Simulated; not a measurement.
Space group Pm-3m (No. 221). a = 3.578 Å, b = 3.578 Å, c = 3.578 Å, α = 90.00°, β = 90.00°, γ = 90.00°
```json
{"atom": "Ni", "site": "3c", "symmetry": "4/mm.m", "x": "0.5000", "y": "0.0000", "z": "0.5000"}
{"atom": "Ge", "site": "1a", "symmetry": "m-3m", "x": "0.0000", "y": "0.0000", "z": "0.0000"}
```

Equation of state of this Ni3Ge structure (not necessarily the ground state), with shape and atoms relaxed at each volume where symmetry leaves them free. It has no gap at any of these volumes. Theory: DFT PBE, scalar-relativistic, plane waves, PAW.

Settings: cutoff 420 eV, Γ-centred mesh 12×12×12 on the computed 4-atom cell, Gaussian smearing of 0.10 eV; no spin polarisation.

| V (Å³/atom) | E − E(largest V) (meV/atom) | P (GPa) |
| --- | --- | --- |
| 10.077 | 69.19 | 33.21 |
| 10.420 | 9.74 | 22.59 |
| 10.764 | -28.86 | 13.70 |
| 11.107 | -49.97 | 6.25 |
| 11.451 | -56.45 | 0.00 |
| 11.794 | -50.65 | -5.23 |
| 12.138 | -34.56 | -9.61 |
| 12.596 | 0.00 | -14.35 |

Q: Fit a third-order Birch–Murnaghan equation to E(V).

A: V0 = 11.45 Å³/atom, B0 = 190 GPa, B0' = 4.9.

Wall-clock times with 4 atoms in the input, where recorded: PBE single point (7 runs), 7.2 to 16 s each; PBE cell relaxation, 36 s. They ran on one thread of Arm Neoverse V1. This isn't a like-for-like benchmark. The hosts were shared, and the program was a development build.
